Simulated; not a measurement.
Sensitivity of the gradients in Na₅WNO₄ to the input

Cell: a computed structure from the Materials Project (it need not be an observed phase).

Space group Cmc2_1 (No. 36); a = 9.9937, b = 5.8472, c = 10.7720 Å.

```csv
site,Wyckoff,site symmetry,x,y,z
Na1,8b,1,0.3147,0.1508,0.7592
Na2,8b,1,0.1915,0.9846,0.0091
Na5,4a,m..,0.5000,0.9286,0.0257
W,4a,m..,0.5000,0.7082,0.7478
N,4a,m..,0.5000,0.5976,0.2232
O15,8b,1,0.3630,0.8248,0.6314
O17,8b,1,0.3640,0.7801,0.8769
```

One atom of each set is listed; the run and its k-mesh use a cell of 22 atoms with edges of 5.79, 5.79, 10.77 Å.

Reference run. All values are calculated (DFT, PBE, plane waves and PAW, scalar-relativistic, 420 eV cutoff, Γ-centred 5×5×3 k-points, Fermi–Dirac smearing 0.02 eV), not measured.

**Question.** The input is changed as follows: `hamiltonian.hubbard`: not typed → {sites: [{species: W, l: d, u_eff: 4.0}], double_counting: fll}. What happens to V_zz (10²¹ V/m²) and η?

**Answer.** 

```
site  V_zz reference  η reference  V_zz changed  η changed
 Na1            1.13         0.87          1.12       0.86
 Na2           -1.85         0.09         -1.85       0.09
 Na5            2.57         0.69          2.60       0.69
   W            20.0         0.22         16.45       0.27
   N           -2.02         0.32         -1.78       0.38
 O15            3.89         0.32          4.17       0.49
 O17            3.81         0.61          4.06       0.76
```

The largest change of V_zz is on W, from 20.0 to 16.45. In per cent, |V_zz| changes by 0 to +1 on Na, -18 on W, -12 on N, +7 on O (all sites that start above 0.5). Where |V_zz| stays above 0.1, η moves most on O15, from 0.32 to 0.49. SCF iterations: 9 and 14.

On the reference run: The largest force is 1.0 eV/Å, so the atoms aren't at the calculated equilibrium and relaxing them would move these values. Without spin–orbit coupling the gradients at and beside W can be off by some per cent, at some sites by more.

Of two timed runs behind this (inputs of 22 atoms), the shorter took 78 s of wall time and the longer 1.7 min, on one thread of Arm Neoverse V2. Launch command: `dft run input.yaml --threads 1 --pin off --max-ram 2560MiB --backend cpu --events-out ev --progress --plain --runs-dir out`. The hosts were shared, and the program was a development build.
